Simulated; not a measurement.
Ba₄NaBi₃O₁₂: field gradients at two levels of theory

Cell: a computed structure from the Materials Project (it need not be an observed phase).

```cif
data_Ba4NaBi3O12
_symmetry_space_group_name_H-M 'Im-3m'
_symmetry_Int_Tables_number 229
_cell_length_a 8.6993
_cell_length_b 8.6993
_cell_length_c 8.6993
_cell_angle_alpha 90.000
_cell_angle_beta 90.000
_cell_angle_gamma 90.000
loop_
_atom_site_label
_atom_site_type_symbol
_atom_site_symmetry_multiplicity
_atom_site_Wyckoff_symbol
_atom_site_fract_x
_atom_site_fract_y
_atom_site_fract_z
Na Na 2 a 0.0000 0.0000 0.0000
Ba Ba 8 c 0.2500 0.7500 0.2500
Bi Bi 6 b 0.0000 0.5000 0.0000
O9 O 12 e 0.0000 0.0000 0.7349
O10 O 12 d 0.5000 0.2500 0.0000
```

One atom of each set is listed; the run and its k-mesh use a cell of 20 atoms with edges of 7.53, 7.53, 7.53 Å.

First run. All values are calculated (DFT, PBE, plane waves and PAW, scalar-relativistic, 420 eV cutoff, Γ-centred 4×4×4 k-points, Fermi–Dirac smearing 0.02 eV), not measured.

| site | V_zz (10²¹ V/m²) | η |
| --- | --- | --- |
| Ba | -1.09 | 0.00 |
| Bi | -42.0 | 0.00 |
| O9 | 14.47 | 0.00 |
| O10 | 12.04 | 0.00 |

Second run. The same atoms and settings, except that the functional is r2SCAN and the cutoff is 500 eV.

Problem. Given the first result, estimate the second.

Solution. 

```tsv
site	V_zz	η	change of V_zz
Ba	-1.31	0.00	-0.22
Bi	-45.3	0.00	-3.38
O9	15.12	0.00	+0.65
O10	12.25	0.00	+0.21
```

The largest change of V_zz is on Bi, from -42.0 to -45.3. In per cent, |V_zz| changes by +20 on Ba, +8 on Bi, +2 to +5 on O (all sites that start above 0.5). Sites without a gradient aren't listed.

Spin–orbit coupling is left out, which by the program's warning shifts gradients at and beside heavy atoms such as Bi by some per cent, and by up to a factor of two.
For the first run: The largest force is 0.3 eV/Å, so the atoms aren't at the calculated equilibrium and relaxing them would move these values. With a gap of 0.3 eV on this mesh, the gradients can still move by some per cent as the k-mesh gets denser.
For the second run: At this cell the r2SCAN pressure is -5 GPa, so with r2SCAN the cell would shrink if it were relaxed. The entry's cell may itself be off. The largest force is 0.7 eV/Å, so the atoms aren't at the calculated equilibrium and relaxing them would move these values.

Of two timed runs behind this (inputs of 20 atoms), the shorter took 41 s of wall time and the longer 82 s, on one thread of Intel Xeon Platinum 8175M (Skylake/Cascade Lake). Launch command: `dft run input.yaml --threads 1 --pin off --max-ram 2560MiB --backend cpu --events-out ev --progress --plain --runs-dir out`. The hosts were shared, and the program was a development build.
